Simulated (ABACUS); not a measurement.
SrCrO3:

```xyz
5
Lattice="3.8932 0.0000 0.0000 0.0000 3.8932 0.0000 0.0000 0.0000 3.8932" Properties=species:S:1:pos:R:3 pbc="T T T"
Sr    1.9466    1.9466    1.9466
Cr    0.0000    0.0000    0.0000
O     0.0000    0.0000    1.9466
O     0.0000    1.9466    0.0000
O     1.9466    0.0000    0.0000
```

The cell comes from a database or a generator and needn't be the stable form of this composition.

| Item | Value |
| --- | --- |
| Program | ABACUS 3.10.1 |
| Task | single point |
| Functional | PBE |
| Potentials or basis | PseudoDojo NC SR 0.4.1 PBE standard |
| Cutoff | 1293 eV |
| Density cutoff | 5170 eV |
| Basis | plane waves |
| k mesh | 7 × 7 × 7 |
| Occupations | fermi-dirac, width 0.05 eV |
| Spin | collinear spin, ferromagnetic start |
| Starting moments | [0.0, 3.0, 0.0, 0.0, 0.0] μB |

On this cell: pressure -6.3 GPa; largest force zero by symmetry; net moment 2.00 μB per cell; band gap on the k mesh none (metal or under the smearing width).

The same run follows on a disturbed copy (atoms moved at random, drawn with an rms of 0.05 Å):

```
CELL_PARAMETERS angstrom
3.89320 0.00000 0.00000
0.00000 3.89320 0.00000
0.00000 0.00000 3.89320
ATOMIC_POSITIONS crystal
Sr 0.49802 0.50388 0.49744
Cr 0.99190 0.98372 0.00008
O 0.99550 0.99070 0.49853
O 0.99598 0.50205 0.00402
O 0.50019 0.00096 0.99794
```

**Question.** What changes?

**Answer.** The energy (extrapolated to zero smearing) moves by +1.8 meV/atom; pressure -5.8 GPa; largest force 0.218 eV/Å; net moment 2.00 μB per cell; band gap on the k mesh none (metal or under the smearing width).

Forces on the atoms (eV/Å):
```
Sr  -0.056 -0.209  0.031
Cr   0.000  0.124 -0.006
O    0.073  0.151  0.067
O    0.065 -0.065 -0.091
O   -0.082 -0.002 -0.001
```

Stress tensor (GPa, compression positive):
```
-5.93  0.10 -0.01
 0.10 -5.44  0.05
-0.01  0.05 -6.03
```

Caveats: a cell with one magnetic atom can't hold antiferromagnetic order, which such compounds often take; semilocal functionals often make such compounds metallic where correlation or magnetic order opens a gap, which also shifts bond lengths.

Of two timed runs behind this (PBE single point; inputs of 5 atoms), the shorter needed 45 s of wall time and the longer 6.3 min, on 4 MPI ranks of Intel Xeon Platinum 8259CL (Skylake/Cascade Lake). Launch command: `OMP_NUM_THREADS=1 mpirun -np 4 abacus > log`. The hosts were shared with other jobs.
